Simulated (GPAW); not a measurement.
# SiO2 (I-42d) in GPAW: single point with TB-mBJ

Aim: the single point of SiO2 with TB-mBJ.

Everything below comes from runs of GPAW 26.7.0. Logs are shortened: lines on timing, memory, paths and dates and some standing lists are left out, and cuts for length are marked. The log counts tension as positive stress, the text compression.

### Step 1. Starting point

Symmetry: I-42d, No. 122, tetragonal system. Conventional cell: a = 4.955 Å, b = 4.955 Å, c = 7.311 Å, α = 90.00°, β = 90.00°, γ = 90.00°. Si (site symmetry -4) has 4 O at 1.61 Å as nearest neighbours. O (site symmetry 2) is surrounded by 2 Si at 1.61 Å.

The cell comes from a database or a generator and needn't be the stable form of this composition.

### Step 2. Single point, TB-mBJ

run.py reads:

```python
import spglib
from ase import Atoms
from ase.dft.bandgap import bandgap
from ase.io import read, write
from gpaw import GPAW, PW

atoms = read('SiO2.cif')
cell, positions, numbers = spglib.find_primitive(
    (atoms.cell[:], atoms.get_scaled_positions(), atoms.numbers), symprec=1e-4)
atoms = Atoms(numbers, cell=cell, scaled_positions=positions, pbc=True)

calc = GPAW(mode=PW(800),
            xc='TB09',
            kpts={'size': (5, 5, 5), 'gamma': True},
            occupations={'name': 'fermi-dirac', 'width': 0.05},
            nbands=30,
            convergence={'density': 1e-05, 'energy': 1e-05},
            eigensolver='cg',
            maxiter=150,
            txt='gpaw.txt')
atoms.calc = calc
energy = atoms.get_potential_energy()
calc.write('gs.gpw')
write('result.traj', atoms)
print('Fermi level:', round(calc.get_fermi_level(), 4), 'eV')
print(f'Gap: {bandgap(calc)[0]:.4f} eV, direct: {bandgap(calc, direct=True)[0]:.4f} eV')
```

SiO2.cif reads:

```cif
data_SiO2
_cell_length_a 4.95458093
_cell_length_b 4.95458093
_cell_length_c 7.31134248
_cell_angle_alpha 90.00000000
_cell_angle_beta 90.00000000
_cell_angle_gamma 90.00000000
_space_group_name_H-M_alt 'I-42d'
_space_group_name_Hall 'I -4 2bw'
_space_group_IT_number 122
loop_
_space_group_symop_operation_xyz
'x,y,z'
'y,-x,-z'
'-x,-y,z'
'-y,x,-z'
'x,-y+1/2,-z+1/4'
'y,x+1/2,z+1/4'
'-x,y+1/2,-z+1/4'
'-y,-x+1/2,z+1/4'
'x+1/2,y+1/2,z+1/2'
'y+1/2,-x+1/2,-z+1/2'
'-x+1/2,-y+1/2,z+1/2'
'-y+1/2,x+1/2,-z+1/2'
'x+1/2,-y,-z+3/4'
'y+1/2,x,z+3/4'
'-x+1/2,y,-z+3/4'
'-y+1/2,-x,z+3/4'
loop_
_atom_site_label
_atom_site_type_symbol
_atom_site_symmetry_multiplicity
_atom_site_Wyckoff_symbol
_atom_site_fract_x
_atom_site_fract_y
_atom_site_fract_z
_atom_site_occupancy
Si1 Si 4 a 0.0000000000 0.5000000000 0.2500000000 1
O1 O 8 d 0.9032138700 0.7500000000 0.1250000000 1
```

Potentials or basis: GPAW PAW data sets for LDA (gpaw-data 1.2.1), pw.

The run is started by

```
> OMP_NUM_THREADS=1 python run.py
```

gpaw.txt:

```text
___ ___ ___ _ _ _
 |   |   |_  | | | |
 | | | | | . | | | |
 |__ |  _|___|_____|  26.7.0
 |___|_|

Input parameters:
  convergence: {density: 1e-05,
                energy: 1e-05}
  eigensolver: cg
  kpts: {gamma: True,
         size: (5, 5, 5)}
  maxiter: 150
  mode: {ecut: 800.0,
         name: pw}
  nbands: 30
  occupations: {name: fermi-dirac,
                width: 0.05}
  xc: TB09

System changes: positions, numbers, cell, pbc, initial_charges, initial_magmoms

Initialize ...

species:
  Si:
    name:    Silicon
    Z:       14.0
    valence: 4
    core:    10
    charge:  0.0  # [|e|]
    compensation charges:
      type: gauss
      rc: 0.33  # [Å]
      lmax: 2
    cutoffs:
      filter: 1.86  # [Å]
      core: 2.06  # [Å]
    projectors
    | kind |    occ | energy [eV] | rcut [Å] |
    |------|--------|-------------|----------|
    |   3s |  2.000 |     -10.878 |    1.058 |
    |   3p |  2.000 |      -4.162 |    1.058 |
    |    s |        |      16.334 |    1.058 |
    |    p |        |      23.049 |    1.058 |
    |    d |        |       0.000 |    1.058 |

    Using partial waves for Si as LCAO basis

  O:
    name:    Oxygen
    Z:       8.0
    valence: 6
    core:    2
    charge:  0.0  # [|e|]
    compensation charges:
      type: gauss
      rc: 0.21  # [Å]
      lmax: 2
    cutoffs:
      filter: 1.17  # [Å]
      core: 0.83  # [Å]
    projectors
    | kind |    occ | energy [eV] | rcut [Å] |
    |------|--------|-------------|----------|
    |   2s |  2.000 |     -23.752 |    0.688 |
    |   2p |  4.000 |      -9.195 |    0.598 |
    |    s |        |       3.459 |    0.688 |
    |    p |        |      18.016 |    0.598 |
    |    d |        |       0.000 |    0.619 |

    Using partial waves for O as LCAO basis

Reference energy: -23829.058639  # eV

Spin-paired calculation

Convergence criteria:
 Maximum [total energy] change in last 3 cyles: 1e-05 eV / valence electron
 Maximum integral of absolute [dens]ity change: 1e-05 electrons / valence electron
 Maximum integral of absolute [eigenst]ate change: 4e-08 eV^2 / valence electron
 Maximum number of scf [iter]ations: 150
 (Square brackets indicate name in SCF output, whereas a 'c' in
 the SCF output indicates the quantity has converged.)

Symmetries present (total): 4

  ( 1  0  0)  ( 0  1  0)  ( 0  0  1)  (-1 -1 -1)
  ( 0  1  0)  ( 1  0  0)  (-1 -1 -1)  ( 0  0  1)
  ( 0  0  1)  (-1 -1 -1)  ( 0  1  0)  ( 1  0  0)

125 k-points: 5 x 5 x 5 Monkhorst-Pack grid
21 k-points in the irreducible part of the Brillouin zone
       k-points in crystal coordinates                weights
   0:     0.00000000    0.00000000    0.00000000          1/125
   1:     0.20000000   -0.20000000    0.00000000          4/125
   2:     0.20000000   -0.20000000    0.20000000          4/125
   3:     0.20000000    0.00000000    0.00000000          8/125
   4:     0.20000000    0.20000000   -0.20000000          2/125
   5:     0.40000000   -0.40000000   -0.20000000          4/125
   6:     0.40000000   -0.40000000    0.00000000          4/125
   7:     0.40000000   -0.40000000    0.20000000          4/125
   8:     0.40000000   -0.40000000    0.40000000          4/125
   9:     0.40000000   -0.20000000   -0.20000000          8/125
          ...
  20:     0.40000000    0.40000000    0.40000000          8/125

Wave functions: Plane wave expansion
  Cutoff energy: 800.000 eV
  Number of coefficients (min, max): 4593, 4645
  Pulay-stress correction: 0.000000 eV/Ang^3 (de/decut=0.000000)
  Using FFTW library
  ScaLapack parameters: grid=1x1, blocksize=None
  Wavefunction extrapolation:
    Improved wavefunction reuse through dual PAW basis

Occupation numbers: Fermi-Dirac:
  width: 0.0500  # eV

Eigensolver
   CG(niter=4, rtol=3.0e-01)

Densities:
  Coarse grid: 35*35*35 grid
  Fine grid: 70*70*70 grid
  Total Charge: 0.000000

Density mixing:
  Method: separate
  Backend: msr1
  Linear mixing parameter: 0.05
  old densities: 10
  Width of damping distribution: 1.1
  Damping of long wavelength oscillations: 20

Hamiltonian:
  XC and Coulomb potentials evaluated on a 70*70*70 grid
  Using the TB09 Exchange-Correlation functional
  External potential:
    NoExternalPotential

XC parameters: TB09 with 2 nearest neighbor stencil

Number of atoms: 6
Number of atomic orbitals: 24
Number of bands in calculation: 30
Number of valence electrons: 32
Bands to converge: occupied

... initialized

Initializing position-dependent things.

Density initialized from atomic densities
Creating initial wave functions:
  24 bands from LCAO basis set
  6 bands from random numbers

               O
         O
            Si
            O

          Si

Atomic positions and initial magnetic moments

Positions:
   0 Si     0.000000    2.477290    1.827836    ( 0.0000,  0.0000,  0.0000)
   1 Si     0.000000    0.000000    0.000000    ( 0.0000,  0.0000,  0.0000)
   2 O     -0.479535    3.715936    0.913918    ( 0.0000,  0.0000,  0.0000)
   3 O      1.238645    2.956825    2.741753    ( 0.0000,  0.0000,  0.0000)
   4 O      0.479535    1.238645    0.913918    ( 0.0000,  0.0000,  0.0000)
   5 O     -1.238645    1.997756    2.741753    ( 0.0000,  0.0000,  0.0000)

Unit cell:
           periodic     x           y           z      points  spacing
  1. axis:    yes   -2.477290    2.477290    3.655671    35     0.1172
  2. axis:    yes    2.477290   -2.477290    3.655671    35     0.1172
  3. axis:    yes    2.477290    2.477290   -3.655671    35     0.1001

  Lengths:   5.063385   5.063385   5.063385
  Angles:  121.416643 121.416643  87.563331

Effective grid spacing dv^(1/3) = 0.1279

iter:   1  1877.459126
iter:   2  1901.158927   +1.30  -0.59
iter:   3  1896.776468   +0.56  -0.87
iter:   4  1906.976663   -0.16  -0.80
iter:   5  1915.776596   -0.06  -1.02
iter:   6  1923.220993   -0.39  -1.22
iter:   7  1924.776070   -1.34  -1.47
iter:   8  1924.800424   -1.52  -1.65
iter:   9  1925.980454   -1.94  -1.66
iter:  10  1927.453425   -1.32  -1.78
iter:  11  1927.709880   -1.17  -1.99
[... 27 lines left out ...]
iter:  39  1930.255377   -5.73  -4.68
iter:  40  1930.248937   -6.55  -4.60
iter:  41  1930.238839   -5.84  -4.62
iter:  42  1930.222814   -5.77  -4.56
iter:  43  1930.228389   -5.99  -4.48
iter:  44  1930.249068   -5.53  -4.75
iter:  45  1930.236841   -5.52  -4.67
iter:  46  1930.243165   -5.74  -4.60
iter:  47  1930.239109   -6.62  -4.80
iter:  48  1930.240739   -6.93  -4.81
iter:  49  1930.240757   -7.48c -5.29c
iter:  50  1930.239461   -7.11  -5.37c
iter:  51  1930.239061   -7.82c -5.38c
iter:  52  1930.239219   -7.96c -5.53c
iter:  53  1930.238970c  -9.04c -5.92c

Converged after 53 iterations.

Dipole moment: (-8.441967, 8.441967, 0.000000) |e|*Ang

Energy contributions relative to reference atoms: (reference = -23829.058639)

Kinetic:         +8.547831
Potential:      +10.855094
External:        +0.000000
XC:            +1912.417282
Entropy (-ST):   -0.000000
Local:           -1.581237
SIC:             +0.000000
--------------------------
Free energy:   +1930.238970
Extrapolated:  +1930.238970

Showing only first 2 kpts
 Kpt  Band  Eigenvalues  Occupancy
  0    14      1.07876    2.00000
  0    15      1.07876    2.00000
  0    16     10.30178    0.00000
  0    17     12.80761    0.00000

  1    14      0.96571    2.00000
  1    15      0.96624    2.00000
  1    16     11.00754    0.00000
  1    17     13.22560    0.00000

Fermi level: 2.28332

Gap: 9.223 eV
Transition (v -> c):
  (s=0, k=0, n=15, [0.00, 0.00, 0.00]) -> (s=0, k=0, n=16, [0.00, 0.00, 0.00])
No difference between direct/indirect transitions
Writing to gs.gpw (mode='')
```

Run time: 5.6 min. Hardware: 1 thread of Arm Neoverse V2, shared host; peak memory 0.34 GiB.

Results:

- Band gap on the k mesh: 9.22 eV, direct

Caveat: the k mesh is coarse; a model potential gives levels but no total energy.
